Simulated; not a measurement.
**ZrO2: the effect of functional**

ZrO2:

```xyz
3
Lattice="0.0000 2.5280 2.5280 2.5280 0.0000 2.5280 2.5280 2.5280 0.0000" Properties=species:S:1:pos:R:3 pbc="T T T"
Zr    0.0000    0.0000    0.0000
O     3.7920    3.7920    3.7920
O     1.2640    1.2640    1.2640
```

Measurements of this composition are mostly on another form, of space group No. 14.

The cell isn't the ideal one: volume scaled by 0.98.

Alike in all runs:

```yaml
Program: an electronic-structure code
Task: single point
Potentials_or_basis: all-electron LAPW, scalar-relativistic
Basis_error_allowed: 0.002 eV/atom
k_mesh: 9 × 9 × 9
Occupations: fermi-dirac, width 0.05 eV
Spin: no spin polarisation
```

```csv
functional,cutoff,gap on the mesh (eV),pressure (GPa)
LDA,293 eV (chosen from the basis error),?,?
PBEsol,294 eV (chosen from the basis error),3.39,1.2
r2SCAN,294 eV (chosen from the basis error),4.00,5.1
```

**Question.** What does the run with functional LDA give?

**Answer.** gap on the mesh 3.35 eV; pressure -4.6 GPa.

Caveats: an odd mesh through Γ misses points on the zone boundary, where band edges often lie.

The runs don't all hold the same shells in valence.

Wall-clock times with 3 atoms in the input: PBEsol single point, 6.6 s; LDA single point, 6.7 s; r2SCAN single point, 8.2 s. They ran on 2 threads of Arm Neoverse V1. This isn't a like-for-like benchmark. The hosts were shared, so the times are rough. The program was a development build.
